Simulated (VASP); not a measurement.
Crystal: BaGaGeH.

```
CELL_PARAMETERS angstrom
4.33440 0.00000 0.00000
-2.16720 3.75370 0.00000
0.00000 0.00000 5.18950
ATOMIC_POSITIONS crystal
Ba 0.00000 0.00000 0.00000
Ge 0.33333 0.66667 0.44370
Ga 0.66667 0.33333 0.54320
H 0.66667 0.33333 0.87300
```

* Program: VASP 6.6.1
* Task: relaxation of cell and atoms
* Functional: PBE
* Dispersion: rVV10
* Potentials or basis: VASP PAW PBE potentials, release 64 (Ba_sv, Ge_d, Ga_d, H_s)
* Cutoff: 480 eV
* k mesh: 5 × 5 × 4
* Occupations: fermi-dirac, width 0.1 eV
* Spin: spin-orbit coupling, no magnetisation

At the start: pressure 0.8 GPa; volume 21.11 Å³/atom.

Task: How do energy, volume and symmetry change on relaxing?

Result: Over 13 steps the energy falls by 2.1 meV/atom and the volume is 21.35 Å³/atom (+1.2 %); space group P3m1 (No. 156, to 0.05 Å).

Step by step:
| step | energy change (eV) | largest force (eV/Å) | pressure (GPa) | volume (Å³) |
| --- | --- | --- | --- | --- |
| 1 | 0.0000 | 0.1558 | 0.84 | 84.43 |
| 2 | -0.0057 | 0.0866 | -0.02 | 85.79 |
| 3 | -0.0059 | 0.0757 | -0.12 | 86.01 |
| 4 | -0.0059 | 0.0726 | -0.28 | 86.06 |
| 5 | -0.0069 | 0.0578 | -0.17 | 85.95 |
| 6 | -0.0082 | 0.0258 | -0.10 | 85.69 |
| 7 | -0.0083 | 0.0227 | -0.12 | 85.64 |
| 8 | -0.0085 | 0.0181 | 0.06 | 85.31 |
| 9 | -0.0085 | 0.0178 | -0.02 | 85.35 |
| 10 | -0.0085 | 0.0186 | 0.10 | 85.33 |
| 11 | -0.0085 | 0.0178 | 0.04 | 85.34 |
| 12 | -0.0086 | 0.0129 | 0.01 | 85.38 |
| 13 | -0.0086 | 0.0097 | 0.00 | 85.41 |

Final structure:
```
CELL_PARAMETERS angstrom
4.37658 0.00000 0.00000
-2.18829 3.79023 0.00000
0.00000 0.00000 5.14866
ATOMIC_POSITIONS crystal
Ba 0.00000 0.00000 0.99629
Ge 0.33333 0.66667 0.44235
Ga 0.66667 0.33333 0.54165
H 0.66667 0.33333 0.87961
```

Time and hardware: the VASP run behind this (4 atoms in its input) took 22 min on one MPI rank of Intel Xeon 6975P-C (Granite Rapids). Launch command: `mpirun -np 1 vasp_ncl > vasp.out`. The host was shared with other jobs.
